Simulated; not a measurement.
**CaOHCl (P6_3mc): the band gap by level of theory**

All numbers come from a PAW code. Calculated for a static, non-magnetic cell.

The cell is CaOHCl (P6_3mc) from a database of computed structures; cell and atoms were relaxed with r2SCAN. It is hexagonal, P6_3mc (No. 186); conventional cell a = 3.864 Å, c = 9.818 Å, 15.87 Å³ an atom. Ca has 3 O at 2.33 Å and 4 Cl at 2.87–3.11 Å; H has 1 O at 0.97 Å and 3 Cl at 2.68 Å; Cl has 3 H at 2.68 Å and 4 Ca at 2.87–3.11 Å; O has 1 H at 0.97 Å and 3 Ca at 2.33 Å.

Gaps on the r2SCAN cell, each the least over its mesh and the special points:

| level | k mesh | gap (eV) | kind | edges | least direct gap (eV) |
| --- | --- | --- | --- | --- | --- |
| PBE | 12×12×4 | 5.45 | direct | Γ | 5.45 |
| r2SCAN | 12×12×4 | 6.12 | direct | Γ | 6.12 |
| HSE06 | 6×6×2 | 6.89 | direct | Γ | 6.89 |
| PBE0 | 6×6×2 | 7.62 | direct | Γ | 7.62 |

PBE: smearing of 0.02 eV; the others have fixed occupations.
Wave cutoffs: 420 eV, 500 eV (r2SCAN).

With HSE06 the gap is 6.89 eV and direct, at Γ.

r2SCAN covers 47 % of the step from PBE to HSE06, while HSE06 needs about 6 times r2SCAN's rough cost (on a coarser mesh). Among these functionals the gap stays direct.

r2SCAN (ground state on 6×6×2): The clamped-ion dielectric constant comes out as 2.79 along x and y, 2.72 along z. Born charges, averaged over directions: Ca +2.32, H +0.39, Cl -1.15, O -1.57 e.

Time and hardware: 7 timed runs behind this (inputs of 8 atoms) took 11 to 90 s of wall time each (median 56 s), on 4 threads of Intel Xeon Platinum 8375C (Ice Lake). Among them: PBE band structure, 11 s; r2SCAN single point, 14 s; PBE relaxation, 35 s; r2SCAN relaxation, 56 s; HSE06 single point, 87 s; PBE0 single point, 90 s. This isn't a like-for-like benchmark. The hosts were shared, so the times are rough. The program was a development build.
